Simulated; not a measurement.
Ge2Pt: do energies and stresses tell the same story?

Theory: DFT PBE, scalar-relativistic, plane waves, PAW.

Cutoff 420 eV; k points 6×6×12 on the computed 6-atom cell (Γ-centred); Gaussian smearing, width 0.10 eV; no spin polarisation.

Relaxed cell: Pnnm, a = 5.825 Å, b = 6.273 Å, c = 2.998 Å, α = 90.00°, β = 90.00°, γ = 90.00°, 6 atoms in the primitive cell. Whether it is the stable form of this composition wasn't checked.

Energies at zero smearing and pressures from the stress tensor, at volumes with shape and atoms relaxed:
```
V (Å³/atom) E − E(first) (meV/atom) P (GPa)
     16.067                     0.00    19.34
     16.615                   -54.62    12.89
     17.162                   -89.36     7.65
     17.710                  -108.04     3.42
     18.258                  -113.69     0.00
     18.806                  -109.24    -2.48
     19.353                   -97.27    -4.32
```

Check P = −dE/dV between neighbouring volumes, and get the bulk modulus from the pressures alone.

With 1 eV/Å³ = 160.2 GPa:
| middle V (Å³/atom) | −ΔE/ΔV (GPa) | mean P (GPa) |
| --- | --- | --- |
| 16.341 | 15.977 | 16.119 |
| 16.889 | 10.163 | 10.273 |
| 17.436 | 5.464 | 5.538 |
| 17.984 | 1.651 | 1.712 |
| 18.532 | -1.299 | -1.238 |
| 19.080 | -3.504 | -3.398 |

The two differ by 0.14 GPa at most. The mean of two end pressures misses the average over a step by about ΔV² P″/12, up to 0.10 GPa here; with that taken off 0.04 GPa remains, from the smearing term (the stress is the derivative of the free energy), the finite cutoff, the mesh or the relaxation's tolerance. Around V = 18.258 Å³/atom, the two neighbours give B = −V ΔP/ΔV = 18.258 × 5.90 / 1.095 = 98.3 GPa, against B0 = 97.2 GPa from the Birch–Murnaghan fit of the energies.

Spin–orbit coupling is left out, which can shift energies with elements as heavy as these.

Wall time of the runs with 6 atoms in the input, where recorded: PBE cell relaxation, 78 s on one thread of AMD EPYC 9R45 (Zen 5); PBE single point, 1.7 min on one thread of AMD EPYC 9R45 (Zen 5); PBE fixed-volume relaxation (6 runs), 2.9 to 4.9 min each on one thread of Intel Xeon at 2.7 GHz. Launch command: `dft run input.yaml --threads 1 --pin off --max-ram 2560MiB --backend cpu --events-out ev --progress --plain --runs-dir out`. The times give a sense of scale, and aren't a controlled comparison. The hosts were shared, and the program was a development build.
